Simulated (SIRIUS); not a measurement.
# TiPd under changes of volume

One of the cells (16.400 Å³/atom); the others are scaled copies at fixed shape and fractional positions:

```
Pd Ti
1.0
     3.20106    0.00000    0.00000
     0.00000    3.20106    0.00000
     0.00000    0.00000    3.20106
Pd Ti
1 1
Direct
  0.00000 0.00000 0.00000
  0.50000 0.50000 0.50000
```

```yaml
Program: SIRIUS 7.12.0
Functional: PBEsol
Potentials_or_basis: PseudoDojo 0.4.1 PBEsol standard (scalar relativistic)
Cutoff: 1152 eV
Density_cutoff: 4606 eV
k_mesh: 8 × 8 × 8
Occupations: fermi-dirac, width 0.05 eV
Spin: no spin polarisation
```

```csv
volume (Å³/atom),energy over the lowest point (meV/atom),pressure (GPa)
15.114,2.33,3.1
15.436,0.00,-0.7
15.757,4.72,-4.0
16.400,32.31,-9.5
16.722,53.87,-11.9
17.043,?,?
```

Question: What does the run at 17.043 Å³/atom give?

Answer: Energy over the lowest point 79.85 meV/atom; pressure -13.9 GPa.

Worked out: A Birch-Murnaghan fit of order 3 (a polynomial in V^(-2/3)) to the other rows has its minimum at 15.38 Å³/atom with B0 = V·E''(V) = 172 GPa and B' = 4.7. It gives 79.75 meV/atom at 17.043 Å³/atom, against the run's 79.85, and -dE/dV = -13.9 GPa, against -13.9.

Energies are extrapolated to zero smearing.

Caveats: this set's palladium file may shift the pressure by some GPa.

Cost: 6 timed runs behind this (PBEsol single point; inputs of 2 atoms) took 63 to 83 s of wall time each (median 69 s), on one thread of Intel Xeon Platinum 8259CL (Skylake/Cascade Lake). The hosts were shared with other jobs.
